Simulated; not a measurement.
**What is wrong with this input? (F)**

Intended: F, PBE, plane waves and PAW. The input:

```yaml
crystal:
  lattice:
    - [1.45523675, -0.86785028, 0.0]
    - [1.45523675, 0.86785028, 0.0]
    - [-0.8121385254, 0.0, 3.765829911]
  atoms:
    - { symbol: F, position: [0.968, 0.602, 0.0997] }
    - { symbol: F, position: [0.398, 0.032, 0.4003] }
    - { symbol: F, position: [0.032, 0.398, 0.9003] }
    - { symbol: F, position: [0.602, 0.968, 0.5997] }
basis:
  ecutwfc: 420
kpoints:
  mp_grid: { grid: [10, 10, 4] }
hamiltonian:
  xc: pbe
scf:
  occupations: { method: gaussian, width: 0.1 }
output:
  forces: true
  stress: true
  eigenvalues: true
```

Output, shortened (HF is the Harris–Foulkes energy, dr2 the density residual in eV):

```text
Pseudopotential: F, paw, valence charge 7, recommended cutoff 420 eV (normal)
Crystal: 4 atoms, lattice volume = 9.512 Å³
Basis set: ecut = 420 eV, 185 PW (Γ), exchange–correlation on 24×24×54 points (8 copies of the dense FFT grid, shifted against one another)
Bands: 18, of which v1, the nominal top of the filled ones, is band 14 counted from 1 (13 counted from 0)
Symmetry: 4 space group operations
Space group: C2/c (ITA 15), of the structure as read, at distance tolerance 2.1e-5 Å
k-points: 117 of 400
Initial density: superposition of atomic densities, corrected by the library's trained network
SCF iter   1: HF=-3109.661212 eV  Δρ=6.66e-1  dr2=7.95e0
SCF iter   2: HF=-3106.581373 eV  Δρ=2.83e-1  dr2=1.22e0
SCF iter   3: HF=-3106.144750 eV  Δρ=2.57e-2  dr2=8.48e-3
SCF iter   4: HF=-3106.147708 eV  Δρ=1.84e-3  dr2=6.52e-5
SCF iter   5: HF=-3106.147634 eV  Δρ=5.82e-4  dr2=9.15e-6
SCF iter   6: HF=-3106.147630 eV  Δρ=7.42e-5  dr2=1.05e-7
SCF iter   7: F=-3106.147630 eV  HF=-3106.147630 eV  Δρ=5.99e-6  dr2=6.71e-10
SCF 1 converged in 7 iterations: F = -3106.147630 eV  dr2 = 6.71e-10
SCF converged after 7 iterations
Free energy (F): -3106.147630 eV
E sigma→0 (E₀):  -3106.147630 eV
Fermi energy:    45.994537 eV
--- Forces (eV/Å), atoms counted from 1 ---
  atom   1  F     12.45610475    69.51495917   190.62040791
  atom   2  F    -12.45610475    69.51495917  -190.62040791
  atom   3  F    -12.45610475   -69.51495917  -190.62040791
  atom   4  F     12.45610475   -69.51495917   190.62040791
--- Stress (GPa, compression-positive) ---
     1641.369276       0.000000     310.916784
        0.000000    2210.381505       0.000000
      310.916183       0.000000    7676.890298
  P = ⅓ Tr σ = 3842.8804 GPa (38428.804 kbar)
```

Task: The run finished without an error. What is wrong all the same?

Result: The fault is lattice vectors converted from bohr twice. Every length is 0.529 of its true value, so the cell is crushed to 15 % of its volume. The cure is the vectors in angstrom.

Fix (which also takes the smearing of the reference run):

```diff
 crystal:
   lattice:
-    - [1.45523675, -0.86785028, 0.0]
-    - [1.45523675, 0.86785028, 0.0]
-    - [-0.8121385254, 0.0, 3.765829911]
+    - [2.75, -1.64, 0.0]
+    - [2.75, 1.64, 0.0]
+    - [-1.53472, 0.0, 7.11639]
 scf:
-  occupations: { method: gaussian, width: 0.1 }
+  occupations: { method: gaussian, width: 0.02 }
```

Result of the mended run: a pressure of -4.14 GPa, a largest force of 1.922 eV/Å, a gap on the mesh of 1.98 eV. The faulty run's energy lay 29.03 eV per atom higher.

Run times: of two timed runs behind this (PBE single point; inputs of 4 atoms), the shorter took 0.92 s of wall time and the longer 2.2 s, on 2 threads (processor not recorded). The program was a development build.
